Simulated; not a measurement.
Crystal: TiRh.

```
Rh Ti
1.0
     2.98800    0.00000    0.00000
     0.00000    2.98800    0.00000
     0.00000    0.00000    3.35000
Rh Ti
1 1
Direct
  0.00000 0.00000 0.00000
  0.50000 0.50000 0.50000
```

Base run:

```yaml
Program: an electronic-structure code
Functional: LDA
Potentials_or_basis: all-electron LAPW, scalar-relativistic
Cutoff: 263 eV (chosen from the basis error)
Basis_error_allowed: 0.001 eV/atom
k_mesh: 9 × 9 × 8
Occupations: fermi-dirac, width 0.05 eV
Spin: no spin polarisation
```

Its results: pressure -11.9 GPa.

Task: The run is repeated on the same cell with these changes: functional from LDA to PBEsol. What comes out?

Result: Pressure -6.7 GPa.

PBEsol binds less tightly than LDA, so the same cell stands under more pressure.

Wall-clock times with 2 atoms in the input: LDA band structure, 25 s; PBEsol band structure, 25 s. They ran on one thread of Intel Xeon at 2.7 GHz. Each time covers all that its run computed. The hosts were shared, and the program was a development build.
